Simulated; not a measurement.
**SrP3 — Sr-87 nuclear quadrupole resonance**

Cell: a Materials Project structure (computed, not necessarily an observed phase), taken as it stands.

Space group C2/m (No. 12); a = 11.5356, b = 7.4370, c = 8.6165 Å, β = 103.87°.

| site | Wyckoff | site symmetry | x | y | z |
| --- | --- | --- | --- | --- | --- |
| Sr1 | 4i | m | 0.9573 | 0.0000 | 0.2596 |
| Sr2 | 4i | m | 0.2933 | 0.0000 | 0.2231 |
| P5 | 8j | 1 | 0.4028 | 0.7636 | 0.9762 |
| P6 | 8j | 1 | 0.6515 | 0.7479 | 0.4867 |
| P7 | 4i | m | 0.6720 | 0.0000 | 0.1605 |
| P9 | 4i | m | 0.5852 | 0.0000 | 0.3662 |

One atom of each set is listed; the run and its k-mesh use a cell of 16 atoms with edges of 6.86, 6.86, 8.62 Å.

Level of theory: DFT, PBE, plane waves and PAW, scalar-relativistic, 420 eV cutoff, Γ-centred 6×6×4 k-points, Fermi–Dirac smearing 0.05 eV.

Sr-87: I = 9/2, Q = 305.0 mb (year-2017 value). Static lattice, zero field.

(1) At which frequencies do the Sr-87 NQR lines lie?

Answers

(1) For I = 9/2 and η = 0 the lines are |C_Q|/24 times 1, 2, 3 and 4; η shifts the lowest up most. At large η the states mix, and weaker lines appear at sums of the main ones; lines under 5 % of the strongest are left out.

```csv
site,atoms,V_zz (10²¹ V/m²),C_Q (MHz),η,line frequencies (MHz)
Sr1,2,-3.34,-24.6,0.87,"2.33, 2.64, 3.41, 3.83, 4.97"
Sr2,2,2.42,17.8,0.56,"1.41, 1.79, 2.09, 2.90"
```

The largest force is 0.3 eV/Å, so the atoms aren't at the calculated equilibrium and relaxing them would move these values. Without spin–orbit coupling (the program notes it for Sr) the gradients can shift by some per cent, and by up to a factor of two, as the program warns. With a gap of 0.4 eV under a smearing of 0.05 eV the band edges are partly filled, so small gradients can hang on the smearing and the k-mesh.

The run took 1.8 min of wall time (1.8 min of CPU time) and 1 GiB at its peak, on 1 thread of Arm Neoverse V2 (aarch64; 8 cores open to the job, memory cap 2.5 GiB, no GPU), a shared host with a load of 0.5 a core.
